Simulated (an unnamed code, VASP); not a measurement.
# La4VB23: VASP beside the unnamed code

One calculation is typed for both programs; each brings its own data sets and cutoff. How far apart do they land? The structure shown is the end of the VASP relaxation below.

Main program and level: unnamed code; plane waves, with VASP 6.6.1 beside it; single point at PBEsol.

**1. The starting structure**

The cell holds 28 atoms: 4 La, 1 V and 23 B. Its edges and angles: a = 7.156 Å, b = 7.156 Å, c = 7.156 Å, α = 109.5°, β = 109.5°, γ = 109.5°. It derives from LaB6. Nearest the centre at fractional (0.650, 0.650, 0.500): V5 at 0.16 Å, B17 at 1.88 Å, B13 at 1.88 Å, B25 at 1.88 Å, B21 at 1.88 Å, B10 at 1.98 Å, B9 at 2.42 Å, La2 at 3.06 Å.

**2. VASP: relaxation, PBEsol**

This run makes the geometry at which the two programs are then compared.

Lines of VASP's logs that name or quote its potential files are left out.

INCAR reads:

```
SYSTEM = La4VB23
PREC = Normal
ENCUT = 320
EDIFF = 1E-05
NELM = 120
ISMEAR = 1
SIGMA = 0.2
LREAL = Auto
ALGO = Fast
GGA = PS
NBANDS = 80
ISPIN = 2
MAGMOM = 0 0 0 0 0.6 0 0 0 0 0.6 0 0 0.6 0 0 0 0.6 0 0 0 0 0 0 0 0 0 0 0
LASPH = .TRUE.
LMAXMIX = 6
AMIX = 0.2
BMIX = 1E-04
AMIX_MAG = 0.8
BMIX_MAG = 1E-04
LORBIT = 11
LWAVE = .FALSE.
LCHARG = .TRUE.
KPAR = 4
IBRION = 2
NSW = 50
ISIF = 2
EDIFFG = -0.03
POTIM = 0.4
MAXMIX = 40
ISYM = 2
```

POSCAR reads:

```
La4VB23
1.0
   -4.1312644964      4.1312644964      4.1312644964
    4.1312644964     -4.1312644964      4.1312644964
    4.1312644964      4.1312644964     -4.1312644964
La V B
4 1 23
Direct
    0.0000000000      0.0000000000      0.0000000000
    0.5000000000      0.5000000000      0.0000000000
    0.5000000000      0.0000000000      0.5000000000
    0.0000000000      0.5000000000      0.5000000000
    0.6501974300      0.6501974300      0.5000000000
    0.1501974300      0.1501974300      0.5000000000
    0.1501974300      0.6501974300      0.0000000000
    0.6501974300      0.1501974300      0.0000000000
    0.3498025700      0.3498025700      0.5000000000
    0.8498025700      0.8498025700      0.5000000000
    0.8498025700      0.3498025700      0.0000000000
    0.3498025700      0.8498025700      0.0000000000
    0.6501974300      0.5000000000      0.6501974300
    0.1501974300      0.0000000000      0.6501974300
    0.1501974300      0.5000000000      0.1501974300
    0.6501974300      0.0000000000      0.1501974300
    0.5000000000      0.6501974300      0.6501974300
    0.0000000000      0.1501974300      0.6501974300
    0.0000000000      0.6501974300      0.1501974300
    0.5000000000      0.1501974300      0.1501974300
    0.3498025700      0.5000000000      0.3498025700
    0.8498025700      0.0000000000      0.3498025700
    0.8498025700      0.5000000000      0.8498025700
    0.3498025700      0.0000000000      0.8498025700
    0.5000000000      0.3498025700      0.3498025700
    0.0000000000      0.8498025700      0.3498025700
    0.0000000000      0.3498025700      0.8498025700
    0.5000000000      0.8498025700      0.8498025700
```

KPOINTS reads:

```
Automatic mesh
0
Gamma
4 4 4
0 0 0
```

PAW data sets: La, V and B (PBE family, release 64).

Run with:

```
$ mpirun -np 4 vasp_std
```

Numbers of over 12 decimals in the logs are rounded to 6 here.

Output:

```text
[banner, memory and clock lines left out]
running    4 mpi-ranks, on    1 nodes
 distrk:  each k-point on    1 cores,    4 groups
 distr:  one band on    1 cores,    1 groups

 POSCAR found type information on POSCAR LaV B
 POSCAR found :  3 types and      28 ions
|                                                                             |
|               ----> ADVICE to this user running VASP <----                  |
|                                                                             |
|     You enforced a specific xc type in the INCAR file but a different       |
|     [... a line on the potential file left out ...]
|     I HOPE YOU KNOW WHAT YOU ARE DOING!                                     |
|                                                                             |

 LDA part: xc-table for (Slater+PW92), standard interpolation
 POSCAR, INCAR and KPOINTS ok, starting setup
 FFT: planning ... GRIDC
 FFT: planning ... GRID_SOFT
 FFT: planning ... GRID
 WAVECAR not read
 entering main loop
       N       E                     dE             d eps       ncg     rms          rms(c)
DAV:   1     0.109742117244E+04    0.10974E+04   -0.29531E+04  7728   0.129E+03
DAV:   2     0.147771745848E+03   -0.94965E+03   -0.86213E+03  8944   0.345E+02
DAV:   3    -0.175282373896E+03   -0.32305E+03   -0.31196E+03 11672   0.180E+02
DAV:   4    -0.214264167978E+03   -0.38982E+02   -0.37957E+02 13712   0.941E+01
DAV:   5    -0.216914422474E+03   -0.26503E+01   -0.26081E+01 14472   0.262E+01    0.456E+01
RMM:   6    -0.202062072559E+03    0.14852E+02   -0.20633E+01 10675   0.187E+01    0.289E+01
RMM:   7    -0.198879296817E+03    0.31828E+01   -0.75051E+01 11578   0.249E+01    0.865E+00
RMM:   8    -0.198275045740E+03    0.60425E+00   -0.69825E+00 11307   0.125E+01    0.117E+01
RMM:   9    -0.199002084483E+03   -0.72704E+00   -0.54359E+00 13183   0.505E+00    0.118E+01
RMM:  10    -0.200663001964E+03   -0.16609E+01   -0.46193E+00 12308   0.610E+00    0.916E+00
RMM:  11    -0.199110236080E+03    0.15528E+01   -0.14846E+00 11106   0.696E+00    0.706E+00
RMM:  12    -0.197919948295E+03    0.11903E+01   -0.29711E+00 11452   0.638E+00    0.465E+00
RMM:  13    -0.197906532341E+03    0.13416E-01   -0.42451E-01 12932   0.217E+00    0.478E+00
RMM:  14    -0.197656061477E+03    0.25047E+00   -0.54912E-01 11783   0.282E+00    0.256E+00
[...]
RMM:  34    -0.197528491979E+03   -0.66713E-03   -0.80041E-03  7413   0.199E-01    0.308E-01
RMM:  35    -0.197529143021E+03   -0.65104E-03   -0.77027E-03  7443   0.190E-01    0.292E-01
RMM:  36    -0.197529843952E+03   -0.70093E-03   -0.81875E-03  7338   0.182E-01    0.326E-01
RMM:  37    -0.197530261475E+03   -0.41752E-03   -0.54279E-03  7170   0.170E-01    0.290E-01
RMM:  38    -0.197530819038E+03   -0.55756E-03   -0.64586E-03  7453   0.168E-01    0.290E-01
RMM:  39    -0.197531198133E+03   -0.37910E-03   -0.46199E-03  7716   0.167E-01    0.275E-01
RMM:  40    -0.197531712663E+03   -0.51453E-03   -0.60978E-03  7112   0.157E-01    0.293E-01
RMM:  41    -0.197532018461E+03   -0.30580E-03   -0.37726E-03  7088   0.151E-01    0.291E-01
[...]
RMM:  12    -0.201277201105E+03   -0.72824E-05   -0.82313E-05  6750   0.426E-02
  16 F= -.20127720E+03 E0= -.20127842E+03  d E =-.106446E-01  mag=     0.5155
[... from here on, the cycles between the ionic steps are left out ...]
  17 F= -.20127783E+03 E0= -.20127907E+03  d E =-.112729E-01  mag=     0.5080
  18 F= -.20128039E+03 E0= -.20128151E+03  d E =-.255938E-02  mag=     0.4830
  19 F= -.20128130E+03 E0= -.20128246E+03  d E =-.346570E-02  mag=     0.4908
  20 F= -.20128281E+03 E0= -.20128408E+03  d E =-.151818E-02  mag=     0.4824
  21 F= -.20128294E+03 E0= -.20128423E+03  d E =-.164410E-02  mag=     0.4810
  22 F= -.20128357E+03 E0= -.20128492E+03  d E =-.627567E-03  mag=     0.4725
  23 F= -.20128363E+03 E0= -.20128497E+03  d E =-.692425E-03  mag=     0.4738
  24 F= -.20128381E+03 E0= -.20128512E+03  d E =-.173955E-03  mag=     0.4672
  25 F= -.20128382E+03 E0= -.20128514E+03  d E =-.191173E-03  mag=     0.4692
  26 F= -.20128383E+03 E0= -.20128515E+03  d E =-.197525E-03  mag=     0.4686
  27 F= -.20128383E+03 E0= -.20128515E+03  d E =-.199935E-03  mag=     0.4690
 curvature:  -0.20 expect dE=-0.589E-04 dE for cont linesearch -0.406E-06
 trial: gam= 0.31316 g(F)=  0.294E-03 g(S)=  0.000E+00 ort = 0.532E-04 (trialstep = 0.757E+00)
 search vector abs. value=  0.464E-03
 bond charge predicted
       N       E                     dE             d eps       ncg     rms          rms(c)
DAV:   1    -0.201283848480E+03   -0.17037E-04   -0.14892E-02  9344   0.457E-01    0.471E-02
RMM:   2    -0.201283884146E+03   -0.35666E-04   -0.91233E-04  9856   0.212E-01    0.343E-02
RMM:   3    -0.201283920226E+03   -0.36080E-04   -0.33926E-04  8584   0.729E-02    0.286E-02
RMM:   4    -0.201283925432E+03   -0.52059E-05   -0.66334E-05  6928   0.413E-02
  28 F= -.20128393E+03 E0= -.20128523E+03  d E =-.938730E-04  mag=     0.4652
 trial-energy change:   -0.000094  1 .order   -0.000080   -0.000235    0.000075
 step:   0.5740(harm=  0.5740)  dis= 0.00059  next Energy=  -201.283921 (dE=-0.890E-04)
 reached required accuracy - stopping structural energy minimisation
```

[end of part 1 of 3]

[Lines on the potential files, build, host, timing and source positions are cut from VASP's logs without a mark.]

[Logs are printed without paths, hosts, clocks, repeated set-up lines and the standing remarks that a program may print on its own settings, such as how far it seeks lower states.]

[Hosts, paths, dates, database ids (printed as entryN), source tags and the programs' standing remarks are cut or masked in the printed files.]
